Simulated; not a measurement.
PdSb under pressure: fit and missing row

PdSb, P6_3/mmc, a = 4.088 Å, c = 5.571 Å. The structure is a COD entry; whether it is the stable form wasn't checked. The program: PBEsol, PAW, 420 eV, Γ-centred 12×12×8 mesh on 4 atoms, Gaussian smearing 0.10 eV; no spin polarisation. Cell and atoms are relaxed at each pressure, and no other structure is tried, so the rows at high pressure may lie past a change of phase.

```
V (Å³/atom) P (GPa)
          ?    39.98
     17.867    20.01
     18.818    10.00
     19.421     5.00
     19.844     1.99
     20.157     0.01
     20.507    -2.00
```

Task: Take V0 = 20.157 Å³/atom, count pressures from its P0 = 0.01 GPa, fit the third-order Birch–Murnaghan form to the other rows, and predict the missing volume.

Result: With the Eulerian strain f = ½[(V0/V)^(2/3) − 1] and y = (P − P0)/[3f(1 + 2f)^(5/2)], the form is the line y = B0 + 1.5 B0 (B0′ − 4) f. Rows (f, y): 0.04186, 130.3; 0.02345, 126.6; 0.01255, 124.6; 0.00524, 122.7; -0.00571, 120.8. Means f = 0.01548, y = 125.00; Σ(Δf)² = 0.001322, ΣΔfΔy = 0.2663; the slope is their ratio. y = 121.9 + 201.4 f GPa, so B0 = 121.9 GPa and B0′ = 4 + 2 × (201.4)/(3 × 121.9) = 5.10. P = 39.98 GPa is met at f = 0.07043 (y = 136.08), so V = V0 (1 + 2f)^(−3/2) = 16.542 Å³/atom. The run gave 16.538 Å³/atom, so the fit is 0.004 Å³/atom too high, a small miss on the scale of the series. The form still works here, 91 % of the fitted range beyond its end.

Cost: 7 runs of about 8 core-minutes in all, on Arm Neoverse V1 (shared hosts).